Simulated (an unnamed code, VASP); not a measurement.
## Two plane-wave programs on GaP

```
Ga P
1.0
     3.84172    0.00000    0.00000
    -1.92086    3.32703    0.00000
     0.00000    0.00000    6.33293
Ga P
2 2
Direct
  0.66667 0.33333 0.50005
  0.33333 0.66667 0.00005
  0.66667 0.33333 0.87395
  0.33333 0.66667 0.37395
```

Measurements of this composition are mostly on another form, of space group No. 216.

Alike in both runs: task single point; functional PBE; k mesh 6 × 6 × 4; occupations gaussian, width 0.1 eV; no spin polarisation.

```csv
,VASP,unnamed code
version,VASP 6.6.1,unnamed code
potentials or method,"VASP PAW PBE potentials, release 64 (Ga_d, P)","scalar-relativistic, plane waves, PAW"
plane-wave cutoff (eV),520,420
valence electrons in the cell,36,36
```

```tsv
	VASP	unnamed code	unnamed code less VASP
gap on the k mesh at the Fermi level (eV)	1.36	1.37	+0.002
least direct gap on the mesh (eV)	1.36	1.37	+0.002
pressure (GPa)	2.5	2.5	0.00
largest component of the traceless stress (GPa)	0.10	0.11	+0.006
```

The functional is the same, so the differences come from potentials, cutoffs and numerics.

A k mesh can miss the band edges. As with any semilocal functional, this PBE gap is likely too small.

Run times:

|  | VASP | unnamed code |
| --- | --- | --- |
| wall time | not given | 3.3 s |
| run on | 1 core | 1 thread |
| processor | Intel Xeon Platinum 8488C (Sapphire Rapids) | Arm Neoverse V2 |
| launch command | `mpirun -np 1 vasp_std > vasp.out` | `dft run input.yaml --threads 1 --pin off --max-ram 2560MiB --backend cpu --events-out ev --progress --plain --runs-dir out` |

Each run was timed once on a host shared with other jobs, which can slow it. A run may also have computed things that aren't shown. The unnamed code was a development build.
